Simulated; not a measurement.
# Polymorphs of YMgGa

These are results of DFT PBE, scalar-relativistic, plane waves, PAW, not measurements. All cells share a 420 eV cutoff and Γ-centred k meshes spaced at most 0.3 Å⁻¹ (0.19 for metals, 2π included).

All energies are static (0 K, no zero-point motion). Only the structures computed here compete, so a lower one can exist. The k mesh leaves about 4 meV/atom of noise in metals. No run is spin-polarised.

```json
{"#": "1", "started from": "database cell", "space group": "P-62m (No. 189)", "atoms": "9", "V (Å³/atom)": "22.7", "ΔE (meV/atom)": "0", "gap on mesh (eV)": "0.00"}
{"#": "2", "started from": "sites of a reported LaSF cell, changed", "space group": "P4/nmm (No. 129)", "atoms": "6", "V (Å³/atom)": "24.4", "ΔE (meV/atom)": "266", "gap on mesh (eV)": "0.00"}
```

The lowest structure: Space group P-62m (No. 189), hexagonal, a = 7.296 Å, c = 4.435 Å. Y is coordinated by 5 Ga at 3.10–3.11 Å, 2 Mg at 3.28 Å, 4 Mg at 3.49 Å and 4 Y at 3.77 Å (next Ga at 4.19 Å); around Mg lie 4 Ga at 2.82–2.84 Å, 2 Mg at 3.08 Å, 2 Y at 3.28 Å and 4 Y at 3.49 Å; Ga on Wyckoff site c (2 atoms of the primitive cell) has 3 Mg at 2.82 Å and 6 Y at 3.11 Å; Ga on Wyckoff site b (1 atom of the primitive cell) is coordinated by 6 Mg at 2.84 Å and 3 Y at 3.10 Å. Its energy against the elements is -0.52 eV/atom. The zero of energy is the lowest elemental structures computed at the same level; no fitted shifts are applied.

```xyz
9
Lattice="7.2959 0.0000 0.0000 -3.6480 6.3184 0.0000 0.0000 0.0000 4.4350" Properties=species:S:1:pos:R:3 pbc="T T T"
Y     4.1915    0.0000    2.2175
Y     1.5522    2.6885    2.2175
Y    -2.0957    3.6299    2.2175
Mg    1.7787    0.0000    0.0000
Mg    2.7586    4.7781    0.0000
Mg   -0.8893    1.5404    0.0000
Ga    0.0000    4.2123    0.0000
Ga    3.6480    2.1061    0.0000
Ga    0.0000    0.0000    2.2175
```

The second: Space group P4/nmm (No. 129), tetragonal, a = 4.547 Å, c = 7.075 Å. Y has 4 Ga at 3.09 Å, 5 Mg at 3.24–3.32 Å and 1 Mg at 3.76 Å; around Mg lie 4 Ga at 2.82 Å and 4 Y at 3.24 Å (next Y at 3.32 Å); Ga is coordinated by 4 Mg at 2.82 Å, 4 Y at 3.09 Å and 4 Ga at 3.22 Å.

Time and hardware: 8 of the runs behind this (inputs of 2 to 9 atoms) needed 5.3 s to 4.2 min of wall time each (median 22 s), on one thread of various Arm Neoverse and Intel Xeon processors (where recorded). Some hosts were shared, and the program was a development build.
